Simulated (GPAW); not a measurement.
# TlBr (Pm-3m) in GPAW: a series of runs

The runs below take TlBr through band structure, equation of state, with LDA, PBEsol+D4, WC, vdW-DF-cx, PBE+D3(BJ).

All numbers are computed with GPAW 26.7.0; they aren't measurements. Logs are shortened: lines on timing, memory, paths and dates and some standing lists are left out, and cuts for length are marked. The log counts tension as positive stress, the text compression.

## (1) Starting point

It takes space group Pm-3m (No. 221, cubic). Conventional cell: a = 3.980 Å, b = 3.980 Å, c = 3.980 Å, α = 90.00°, β = 90.00°, γ = 90.00°. Tl (site symmetry m-3m) is surrounded by 8 Br at 3.45 Å. Br (site symmetry m-3m) is surrounded by 8 Tl at 3.45 Å.

## (2) Band structure, LDA, spin-orbit coupling, no magnetisation

run.py reads:

```python
import numpy as np
from ase.dft.bandgap import bandgap
from ase.io import read, write
from ase.units import GPa
from gpaw import GPAW, PW
from gpaw.spinorbit import soc_eigenstates

atoms = read('TlBr.cif')

calc = GPAW(mode=PW(600),
            xc='LDA',
            kpts={'size': (6, 6, 6), 'gamma': True},
            occupations={'name': 'fermi-dirac', 'width': 0.05},
            nbands=19,
            convergence={'density': 1e-05, 'energy': 1e-05},
            maxiter=150,
            txt='gpaw.txt')
atoms.calc = calc
energy = atoms.get_potential_energy()
forces = atoms.get_forces()
stress = atoms.get_stress()
calc.write('gs.gpw')
write('result.traj', atoms)
print(f'Energy: {energy:.6f} eV')
print('Forces (eV/A):')
print(forces.round(4))
print('Stress (GPa):', (stress / GPa).round(3))
print('Fermi level:', round(calc.get_fermi_level(), 4), 'eV')
print(f'Gap: {bandgap(calc)[0]:.4f} eV, direct: {bandgap(calc, direct=True)[0]:.4f} eV')

path = atoms.cell.bandpath('GXMGRX,MR', npoints=80, eps=1e-4)
bs_calc = calc.fixed_density(kpts=path, symmetry='off', nbands=32,
                             convergence={'bands': 'CBM+6.0', 'eigenstates': 1e-6}, txt='bands.txt')
bs = bs_calc.band_structure()
bs.write('bs.json')
print(f'Gap on the path: {bandgap(bs_calc)[0]:.4f} eV')

soc = soc_eigenstates(bs_calc, theta=90, phi=45)
np.savetxt('soc_bands.dat', soc.eigenvalues(), fmt='%.4f')
mesh = soc_eigenstates('gs.gpw', theta=90, phi=45)
np.savetxt('soc_mesh.dat', mesh.eigenvalues(), fmt='%.4f')
print('Fermi level with spin-orbit coupling:', round(mesh.fermi_level, 4), 'eV')
```

TlBr.cif reads:

```cif
data_TlBr
_cell_length_a 3.98000000
_cell_length_b 3.98000000
_cell_length_c 3.98000000
_cell_angle_alpha 90.00000000
_cell_angle_beta 90.00000000
_cell_angle_gamma 90.00000000
_space_group_name_H-M_alt 'Pm-3m'
_space_group_name_Hall '-P 4 2 3'
_space_group_IT_number 221
loop_
_space_group_symop_operation_xyz
'x,y,z'
'-x,-y,-z'
'-y,x,z'
'y,-x,-z'
'-x,-y,z'
'x,y,-z'
'y,-x,z'
'-y,x,-z'
'x,-y,-z'
'-x,y,z'
'-y,-x,-z'
'y,x,z'
'-x,y,-z'
'x,-y,z'
'y,x,-z'
'-y,-x,z'
'z,x,y'
'-z,-x,-y'
'z,-y,x'
'-z,y,-x'
'z,-x,-y'
'-z,x,y'
'z,y,-x'
'-z,-y,x'
'-z,x,-y'
'z,-x,y'
'-z,-y,-x'
'z,y,x'
'-z,-x,y'
'z,x,-y'
'-z,y,x'
'z,-y,-x'
'y,z,x'
'-y,-z,-x'
'x,z,-y'
'-x,-z,y'
'-y,z,-x'
'y,-z,x'
'-x,z,y'
'x,-z,-y'
'-y,-z,x'
'y,z,-x'
'-x,-z,-y'
'x,z,y'
'y,-z,-x'
'-y,z,x'
'x,-z,y'
'-x,z,-y'
loop_
_atom_site_label
_atom_site_type_symbol
_atom_site_symmetry_multiplicity
_atom_site_Wyckoff_symbol
_atom_site_fract_x
_atom_site_fract_y
_atom_site_fract_z
_atom_site_occupancy
Tl1 Tl 1 a 0.0000000000 0.0000000000 0.0000000000 1
Br1 Br 1 b 0.5000000000 0.5000000000 0.5000000000 1
```

Potentials or basis: the program's PAW data sets (release 1.2.1) made for this functional, pw.

The run is started by

```console
$ OMP_NUM_THREADS=1 python run.py
```

gpaw.txt:

```text
__  _  _
 | _ |_)|_||  |
 |__||  | ||/\| - 26.7.0

Input parameters:
  mode=PW(ecut=600.0),
  convergence={'density': 1e-05, 'energy': 1e-05},
  kpts=MonkhorstPack(size=(6, 6, 6), gamma=True),
  maxiter=150,
  nbands=19,
  occupations=Occupations(name='fermi-dirac', width=0.05),
  xc=XC(name='LDA')

Diagonalizing LCAO Hamiltonian
Converting LCAO to pw mode
   .---------.
  /|         |
 * |         |
 | |   Br    |
 | |         |
 | .---------.
 |/         /
 Tl--------*

Atoms  # Å, Bohr magnetons
|   | symbol |        x |        y |        z |    initial magnetic moments |
|---|--------|----------|----------|----------|-----------------------------|
| 0 |     Tl | 0.000000 | 0.000000 | 0.000000 | ( 0.0000,  0.0000,  0.0000) |
| 1 |     Br | 1.990000 | 1.990000 | 1.990000 | ( 0.0000,  0.0000,  0.0000) |

Unit cell  # Å
| periodic |        x |        y |        z |  lengths |    angles |
|----------|----------|----------|----------|----------|-----------|
|      yes | 3.980000 | 0.000000 | 0.000000 | 3.980000 | 90.000000 |
|      yes | 0.000000 | 3.980000 | 0.000000 | 3.980000 | 90.000000 |
|      yes | 0.000000 | 0.000000 | 3.980000 | 3.980000 | 90.000000 |

Number of symmetries: 48
Symmetry operations  # r_c * U_cc + t_c -> r_c
|    | kind |            matrix            |
|----|------|------------------------------|
|  0 |  E   |  1, 0, 0,  0, 1, 0,  0, 0, 1 |
|  1 |  σ   |  1, 0, 0,  0, 1, 0,  0, 0,-1 |
|  2 |  σ   |  1, 0, 0,  0, 0, 1,  0, 1, 0 |
|  3 |  C4  |  1, 0, 0,  0, 0, 1,  0,-1, 0 |
|  4 |  C4  |  1, 0, 0,  0, 0,-1,  0, 1, 0 |
|  5 |  σ   |  1, 0, 0,  0, 0,-1,  0,-1, 0 |
|  6 |  σ   |  1, 0, 0,  0,-1, 0,  0, 0, 1 |
|  7 |  C2  |  1, 0, 0,  0,-1, 0,  0, 0,-1 |
|  8 |  σ   |  0, 1, 0,  1, 0, 0,  0, 0, 1 |
|  9 |  C2  |  0, 1, 0,  1, 0, 0,  0, 0,-1 |
| 10 |  C3  |  0, 1, 0,  0, 0, 1,  1, 0, 0 |
| 11 |  S6  |  0, 1, 0,  0, 0, 1, -1, 0, 0 |
| 12 |  S6  |  0, 1, 0,  0, 0,-1,  1, 0, 0 |
| 13 |  C3  |  0, 1, 0,  0, 0,-1, -1, 0, 0 |
| 14 |  C4  |  0, 1, 0, -1, 0, 0,  0, 0, 1 |
| 15 |  S4  |  0, 1, 0, -1, 0, 0,  0, 0,-1 |
| 16 |  C3  |  0, 0, 1,  1, 0, 0,  0, 1, 0 |
| 17 |  S6  |  0, 0, 1,  1, 0, 0,  0,-1, 0 |
| 18 |  σ   |  0, 0, 1,  0, 1, 0,  1, 0, 0 |
| 19 |  C4  |  0, 0, 1,  0, 1, 0, -1, 0, 0 |
| 20 |  C2  |  0, 0, 1,  0,-1, 0,  1, 0, 0 |
| 21 |  S4  |  0, 0, 1,  0,-1, 0, -1, 0, 0 |
| 22 |  S6  |  0, 0, 1, -1, 0, 0,  0, 1, 0 |
| 23 |  C3  |  0, 0, 1, -1, 0, 0,  0,-1, 0 |
| 24 |  S6  |  0, 0,-1,  1, 0, 0,  0, 1, 0 |
| 25 |  C3  |  0, 0,-1,  1, 0, 0,  0,-1, 0 |
| 26 |  C4  |  0, 0,-1,  0, 1, 0,  1, 0, 0 |
| 27 |  σ   |  0, 0,-1,  0, 1, 0, -1, 0, 0 |
| 28 |  S4  |  0, 0,-1,  0,-1, 0,  1, 0, 0 |
| 29 |  C2  |  0, 0,-1,  0,-1, 0, -1, 0, 0 |
| 30 |  C3  |  0, 0,-1, -1, 0, 0,  0, 1, 0 |
| 31 |  S6  |  0, 0,-1, -1, 0, 0,  0,-1, 0 |
| 32 |  C4  |  0,-1, 0,  1, 0, 0,  0, 0, 1 |
| 33 |  S4  |  0,-1, 0,  1, 0, 0,  0, 0,-1 |
| 34 |  S6  |  0,-1, 0,  0, 0, 1,  1, 0, 0 |
| 35 |  C3  |  0,-1, 0,  0, 0, 1, -1, 0, 0 |
| 36 |  C3  |  0,-1, 0,  0, 0,-1,  1, 0, 0 |
| 37 |  S6  |  0,-1, 0,  0, 0,-1, -1, 0, 0 |
| 38 |  σ   |  0,-1, 0, -1, 0, 0,  0, 0, 1 |
| 39 |  C2  |  0,-1, 0, -1, 0, 0,  0, 0,-1 |
| 40 |  σ   | -1, 0, 0,  0, 1, 0,  0, 0, 1 |
| 41 |  C2  | -1, 0, 0,  0, 1, 0,  0, 0,-1 |
| 42 |  C2  | -1, 0, 0,  0, 0, 1,  0, 1, 0 |
| 43 |  S4  | -1, 0, 0,  0, 0, 1,  0,-1, 0 |
| 44 |  S4  | -1, 0, 0,  0, 0,-1,  0, 1, 0 |
| 45 |  C2  | -1, 0, 0,  0, 0,-1,  0,-1, 0 |
| 46 |  C2  | -1, 0, 0,  0,-1, 0,  0, 0, 1 |
| 47 |  i   | -1, 0, 0,  0,-1, 0,  0, 0,-1 |

BZ-sampling:
  Number of BZ points: 216
  Number of IBZ points: 20

  Monkhorst-Pack size: [6, 6, 6]
  Monkhorst-Pack shift: [0.08333333333333333, 0.08333333333333333, 0.08333333333333333]

K-points  # in reciprocal-cell coordinates
|     |                                coordinates |     weight |
|-----|--------------------------------------------|------------|
|   0 | (  0.00000000,   0.00000000,   0.00000000) | 0.00462963 |
|   1 | (  0.16666667,   0.00000000,   0.00000000) | 0.02777778 |
|   2 | (  0.16666667,   0.16666667,   0.00000000) | 0.05555556 |
|   3 | (  0.16666667,   0.16666667,   0.16666667) | 0.03703704 |
|   4 | (  0.33333333,   0.00000000,   0.00000000) | 0.02777778 |
|   5 | (  0.33333333,   0.16666667,   0.00000000) | 0.11111111 |
|   6 | (  0.33333333,   0.16666667,   0.16666667) | 0.11111111 |
|   7 | (  0.33333333,   0.33333333,   0.00000000) | 0.05555556 |
|   8 | (  0.33333333,   0.33333333,   0.16666667) | 0.11111111 |
|   9 | (  0.33333333,   0.33333333,   0.33333333) | 0.03703704 |
| ... |                                            |            |
|  19 | (  0.50000000,   0.50000000,   0.50000000) | 0.00462963 |

Plane wave coefficients: 2176
Cutoff: 600.0 eV

Spin-components: 1 (collinear spins)
Bands:           19
Projectors:      11
Spin-degeneracy: 2
Datatype:        complex128

Parallelization:
  kpt:    1
  domain: 1
  band:   1

Density:
  Valence electrons: 20.0
  Components: 1
  Grid points: [24 24 24]
  Charge: 0.0  # |e|

Potential:
  Grid points: [24 24 24]

species:
  Tl:
    name:    Thallium
    Z:       81.0
    valence: 13
    core:    68
    charge:  0.0  # [|e|]
    compensation charges:
      type: gauss
      rc: 0.38  # [Å]
      lmax: 2
    cutoffs:
      filter: 2.11  # [Å]
      core: 2.55  # [Å]
    projectors
    | kind |    occ | energy [eV] | rcut [Å] |
    |------|--------|-------------|----------|
    |   6s |  2.000 |      -9.777 |    1.212 |
    |   6p |  1.000 |      -2.584 |    1.270 |
    |   5d | 10.000 |     -15.654 |    1.191 |
    |    s |        |      17.435 |    1.212 |
    |    p |        |      24.627 |    1.270 |
    |    d |        |      11.557 |    1.191 |

    Using partial waves for Tl as LCAO basis

  Br:
    name:    Bromine
    Z:       35.0
    valence: 7
    core:    28
    charge:  0.0  # [|e|]
    compensation charges:
      type: gauss
      rc: 0.35  # [Å]
      lmax: 2
    cutoffs:
      filter: 1.98  # [Å]
      core: 2.38  # [Å]
    projectors
    | kind |    occ | energy [eV] | rcut [Å] |
    |------|--------|-------------|----------|
    |   4s |  2.000 |     -20.306 |    1.111 |
    |   4p |  5.000 |      -8.003 |    1.111 |
    |    s |        |       6.906 |    1.111 |
    |    p |        |      19.208 |    1.111 |
    |    d |        |       0.000 |    1.111 |

    Using partial waves for Br as LCAO basis

Reference energy: -620560.381906  # eV

eigensolver:
  PPCG
  Converge bands: occupied
  niter=2

density mixing:
  MSR1-Mixer
  Pratt-step length: 0.05
  Maximum mixing coefficient: 0.75
  Old densities: 10
  SVD Regularization: 0.005
  Good broyden scale: 1.0
  Trust region scale: 1.0
  Backstep threshold: 4.0
  History deletion threshold: 6.0
  Fourier metric: weight=20.0, sigma=0.015

occupation numbers:
  Fermi-Dirac:
    width: 0.0500  # eV

poisson solver:
  ecut: 4800.0  # eV

xc functional:
  name: None

convergence criteria:
- Maximum integral of absolute [dens]ity change: 1e-05 electrons / valence electron
- Maximum [total energy] change in last 3 cyles: 1e-05 eV / valence electron
- Maximum integral of absolute [eigenst]ate change: 4e-08 eV^2 / valence electron
maximum number of iterations: 150

SCF iterations
|iter     | |      energy | eigst |  dens |
|---------|-|-------------|-------|-------|
|iter:   1| |   -6.988275 | -0.89 |       |
|iter:   2| |   -6.941616 | -2.91 | -1.39 |
|iter:   3| |   -6.766467 | -2.31 | -1.43 |
|iter:   4| |   -6.764225 | -4.39 | -1.98 |
|iter:   5| |   -6.763963 | -5.06 | -2.43 |
|iter:   6| |   -6.763969 | -6.30 | -3.32 |
|iter:   7| |   -6.763971c| -7.07 | -3.82 |
|iter:   8| |   -6.763971c| -7.67c| -4.81 |
|iter:   9| |   -6.763971c| -8.23c| -5.47c|

Converged in 9 steps
Energy contributions relative to reference atoms: (reference = -620560.381906)

Energy contributions:
  Kinetic:           7.298564
  Coulomb:          -8.347556
  Zero:              0.034692
  External:          0.000000
  Xc:               -5.749670
  Entropy:          -0.000000
  Spinorbit:         0.000000
  ----------------------------
  Free energy:      -6.763971
  Extrapolated:     -6.763971

dipole moment: (-16.543441, -16.543441, -16.543441)  # |e|*Ang

Fermi level: 3.624
Eigenvalues  # (at kpt = [0.000, 0.000, 0.000])
| band index |      eig [eV] | occ [0-2] |
|------------|---------------|-----------|
|          0 |       -10.964 |     2.000 |
|        ... |               |           |
|          2 |        -7.228 |     2.000 |
|          3 |        -7.051 |     2.000 |
|          4 |        -7.051 |     2.000 |
|          5 |        -7.051 |     2.000 |
|          6 |        -1.954 |     2.000 |
|          7 |         1.502 |     2.000 |
|          8 |         1.502 |     2.000 |
|          9 |         1.502 |     2.000 |
|         10 |         9.673 |     0.000 |
|         11 |         9.673 |     0.000 |
|         12 |         9.843 |     0.000 |
|         13 |         9.843 |     0.000 |
|         14 |         9.843 |     0.000 |
|         15 |        13.802 |     0.000 |
|         16 |        16.247 |     0.000 |
|         17 |        16.247 |     0.000 |
|         18 |        16.247 |     0.000 |

Gap: 1.626 eV
Transition (v -> c):
  (s=0, k=10, n=9, [0.50, 0.00, 0.00]) -> (s=0, k=10, n=10, [0.50, 0.00, 0.00])
No difference between direct/indirect transitions

Forces  # eV/Ang
|       x |       y |       z |
|---------|---------|---------|
| 0.00000 | 0.00000 | 0.00000 |  # Tl   0
| 0.00000 | 0.00000 | 0.00000 |  # Br   1

Stress tensor  # eV/Ang^3
|         x |         y |        z |
|-----------|-----------|----------|
|  0.017478 | -0.000000 | 0.000000 |
| -0.000000 |  0.017478 | 0.000000 |
|  0.000000 |  0.000000 | 0.017478 |

# Writing to gs.gpw (mode='')
```

It took 39 s on 1 thread of Intel Xeon Platinum 8488C (Sapphire Rapids), shared host; peak memory 0.34 GiB.

What came out:

| Quantity | Value |
| --- | --- |
| Free energy | -6.7640 eV |
| Pressure | -2.8 GPa |
| Band gap on the k mesh | 0.89 eV, indirect (least direct gap 1.40 eV) |
| Band gap along the path | 0.83 eV, indirect (least direct gap 1.35 eV) |

Levels at the corners of the path, in eV from the valence-band top:
```csv
point,band 18,band 19,band 20,band 21,band 22,band 23
Γ,-1.16,-1.16,-1.16,5.14,5.14,6.82
X,-0.64,0.00,0.00,1.35,1.35,4.88
M,-3.04,-0.74,-0.74,3.85,3.85,5.06
Γ,-1.16,-1.16,-1.16,5.14,5.14,6.82
R,-1.84,-1.84,-1.84,0.83,0.83,2.34
X,-0.64,0.00,0.00,1.35,1.35,4.88
M,-3.04,-0.74,-0.74,3.85,3.85,5.06
R,-1.84,-1.84,-1.84,0.83,0.83,2.34
```

Caveat: spin-orbit coupling was added after a scalar SCF, so levels and gaps hold it while energy, forces, pressure and moments don't; this program's spin-orbit splittings come out too wide for heavy elements.

## (3) Equation of state, PBEsol+D4

run.py reads:

```python
from ase import Atoms
from ase.calculators.mixing import SumCalculator
from ase.eos import EquationOfState
from ase.io import Trajectory
from ase.units import GPa
from dftd4.ase import DFTD4
from gpaw import GPAW, PW, setup_paths

setup_paths.insert(0, '.')

atoms = Atoms(['Tl', 'Br'],
              cell=[[3.98, 0.0, 0.0],
                    [0.0, 3.98, 0.0],
                    [0.0, 0.0, 3.98]],
              scaled_positions=[[0.0, 0.0, 0.0],
                                [0.5, 0.5, 0.5]],
              pbc=True)

traj = Trajectory('eos.traj', 'w')
volumes, energies = [], []
for x in [0.94, 0.96, 0.98, 1.0, 1.02, 1.04, 1.06]:
    a = atoms.copy()
    a.set_cell(atoms.cell * x**(1 / 3), scale_atoms=True)
    calc = GPAW(mode=PW(600),
                xc='PBEsol',
                kpts={'size': (6, 6, 6), 'gamma': True},
                occupations={'name': 'fermi-dirac', 'width': 0.05},
                nbands=19,
                convergence={'density': 1e-05, 'energy': 1e-05},
                maxiter=150,
                txt=f'eos-{x:.2f}.txt')
    a.calc = SumCalculator([calc, DFTD4(method='pbesol')])
    energies.append(a.get_potential_energy())
    volumes.append(a.get_volume())
    p = -a.get_stress()[:3].mean() / GPa
    calc.write(f'eos-{x:.2f}.gpw')
    traj.write(a)
    print(f'{x:.2f} {volumes[-1]:10.4f} A^3 {energies[-1]:14.6f} eV {p:9.3f} GPa', flush=True)

v0, e0, B = EquationOfState(volumes, energies, eos='birchmurnaghan').fit()
print(f'V0 = {v0:.4f} A^3, E0 = {e0:.6f} eV, B0 = {B / GPa:.2f} GPa')
```

Potentials or basis: PAW data sets generated in the run's folder for this functional, pw.

The run is started by

```console
$ gpaw-setup -f PBEsol Br Tl
$ OMP_NUM_THREADS=1 python run.py
```

The program printed:

```text
__  _  _
 | _ |_)|_||  |
 |__||  | ||/\| - 26.7.0

Input parameters:
  mode=PW(ecut=600.0),
  convergence={'density': 1e-05, 'energy': 1e-05},
  kpts=MonkhorstPack(size=(6, 6, 6), gamma=True),
  maxiter=150,
  nbands=19,
  occupations=Occupations(name='fermi-dirac', width=0.05),
  xc=XC(name='PBEsol')

Diagonalizing LCAO Hamiltonian
Converting LCAO to pw mode
   .---------.
  /|         |
 * |         |
 | |         |
 | |   Br    |
 | .---------.
 |/         /
 Tl--------*

Atoms  # Å, Bohr magnetons
|   | symbol |        x |        y |        z |    initial magnetic moments |
|---|--------|----------|----------|----------|-----------------------------|
| 0 |     Tl | 0.000000 | 0.000000 | 0.000000 | ( 0.0000,  0.0000,  0.0000) |
| 1 |     Br | 1.963105 | 1.963105 | 1.963105 | ( 0.0000,  0.0000,  0.0000) |

[... 195 lines left out ...]
|iter:   2| |   -6.414035 | -2.84 | -1.41 |
|iter:   3| |   -6.260197 | -2.29 | -1.45 |
|iter:   4| |   -6.259222 | -4.32 | -2.01 |
|iter:   5| |   -6.259251 | -4.83 | -2.45 |
|iter:   6| |   -6.259267c| -6.04 | -3.31 |
|iter:   7| |   -6.259270c| -6.85 | -3.81 |
|iter:   8| |   -6.259270c| -7.52c| -4.81 |
|iter:   9| |   -6.259270c| -8.13c| -5.61c|

Converged in 9 steps
Energy contributions relative to reference atoms: (reference = -620751.854752)

Energy contributions:
  Kinetic:          11.225726
  Coulomb:         -11.733479
  Zero:              0.018133
  External:          0.000000
  Xc:               -5.769650
  Entropy:          -0.000000
  Spinorbit:         0.000000
  ----------------------------
  Free energy:      -6.259270
  Extrapolated:     -6.259270

dipole moment: (-16.290009, -16.290009, -16.290009)  # |e|*Ang

Fermi level: 4.306
Eigenvalues  # (at kpt = [0.000, 0.000, 0.000])
| band index |      eig [eV] | occ [0-2] |
|------------|---------------|-----------|
|          0 |       -10.509 |     2.000 |
|        ... |               |           |
|          2 |        -6.653 |     2.000 |
|          3 |        -6.454 |     2.000 |
|          4 |        -6.454 |     2.000 |
|          5 |        -6.454 |     2.000 |
|          6 |        -1.273 |     2.000 |
|          7 |         1.987 |     2.000 |
[... 9 lines left out ...]
|         17 |        16.972 |     0.000 |
|         18 |        16.972 |     0.000 |

Gap: 1.567 eV
Transition (v -> c):
  (s=0, k=10, n=9, [0.50, 0.00, 0.00]) -> (s=0, k=10, n=10, [0.50, 0.00, 0.00])
No difference between direct/indirect transitions

Stress tensor  # eV/Ang^3
|        x |        y |        z |
|----------|----------|----------|
| 0.001937 | 0.000000 | 0.000000 |
| 0.000000 | 0.001937 | 0.000000 |
| 0.000000 | 0.000000 | 0.001937 |

# Writing to eos-0.96.gpw (mode='')
```

stdout:

```text
0.94    59.2621 A^3      -6.625718 eV    -0.667 GPa
0.96    60.5230 A^3      -6.619787 eV    -0.639 GPa
0.98    61.7839 A^3      -6.623036 eV     1.747 GPa
1.00    63.0448 A^3      -6.632322 eV    -0.412 GPa
1.02    64.3057 A^3      -6.620045 eV    -2.249 GPa
1.04    65.5666 A^3      -6.601420 eV    -2.289 GPa
1.06    66.8275 A^3      -6.588705 eV    -0.552 GPa
V0 = 62.4438 A^3, E0 = -6.625468 eV, B0 = 22.10 GPa
```

Run time: 67 s. Hardware: 1 thread of Intel Xeon Platinum 8488C (Sapphire Rapids), shared host; peak memory 0.23 GiB.

What came out:

```
Equilibrium volume : 31.22 Å³/atom (rough: see the caveat)
Bulk modulus       : 22 GPa (rough)
```

Energy against volume, from the lowest point:
| volume (Å³/atom) | energy (meV/atom) |
| --- | --- |
| 29.631 | 3.30 |
| 30.262 | 6.27 |
| 30.892 | 4.64 |
| 31.522 | 0.00 |
| 32.153 | 6.14 |
| 32.783 | 15.45 |
| 33.414 | 21.81 |

Caveat: the energies scatter about the fit; the fit is doubtful: noisy points or a state that changes with volume.

(Continued in part 2 of 2.)
